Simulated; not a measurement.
Ga:

```
Ga
1.0
     1.38300   -4.02650    0.00000
     1.38300    4.02650    0.00000
    -0.11745    0.00000    3.32993
Ga
2
Cartesian
  1.2949 2.9716 2.4974
  1.3536 -2.9716 0.8325
```

This isn't the form of Ga at room conditions, which is orthorhombic.

| Quantity | Value |
| --- | --- |
| Program | unnamed code |
| Task | relaxation of cell and atoms |
| Functional | BLYP |
| Potentials or basis | built-in PAW |
| Cutoff | 420 eV (not typed: the program's choice for these potentials) |
| k mesh | 10 × 10 × 8 |
| Occupations | fermi-dirac, width 0.05 eV |
| Spin | no spin polarisation |

At the start: volume 18.54 Å³/atom.

Where does the relaxation end?

It ends after 15 steps and the volume is 21.77 Å³/atom (+17.4 %); space group Cmcm (No. 63, to 0.05 Å).

The path:
```tsv
step	energy change (eV)	largest force (eV/Å)	volume (Å³)
1	0.0000	0.1613	37.09
2	-0.1137	0.0909	41.74
3	-0.1238	0.0270	43.05
4	-0.1264	0.0368	43.69
5	-0.1281	0.0084	43.57
6	-0.1285	0.0168	43.61
7	-0.1294	0.0137	43.39
8	-0.1299	0.0004	43.42
9	-0.1299	0.0005	43.36
10	-0.1330	0.0006	43.36
11	-0.1330	0.0243	43.67
12	-0.1332	0.0193	43.56
13	-0.1333	0.0016	43.57
14	-0.1334	0.0003	43.54
15	-0.1334	0.0003	43.54
```

Final structure:
```yaml
crystal:
  lattice:
    - [1.53034, -4.21463, 0.02886]
    - [1.53034, 4.21463, 0.02886]
    - [-0.06048, 0.00000, 3.37429]
  atoms:
    - { symbol: Ga, position: [0.13608, 0.86392, 0.75000] }
    - { symbol: Ga, position: [0.86392, 0.13608, 0.25000] }
```

Caveat: the volume moved by over 15 %; the plane-wave basis is chosen anew once the cell has moved, so the energies of steps on either side of that aren't comparable; the PAW data sets come from PBE, with cores solved anew for the run's functional, which leaves a small shift of forces and pressure.

Time and hardware: the BLYP cell relaxation behind this (2 atoms in its input) needed 84 s of wall time on 2 threads of Arm Neoverse V2, with a peak memory of 0.45 GiB. The command was `dft run input.yaml --threads 2 --pin off --max-ram 5632MiB --backend cpu --events-out ev --progress --plain --runs-dir out`. The host was shared, and the program was a development build.
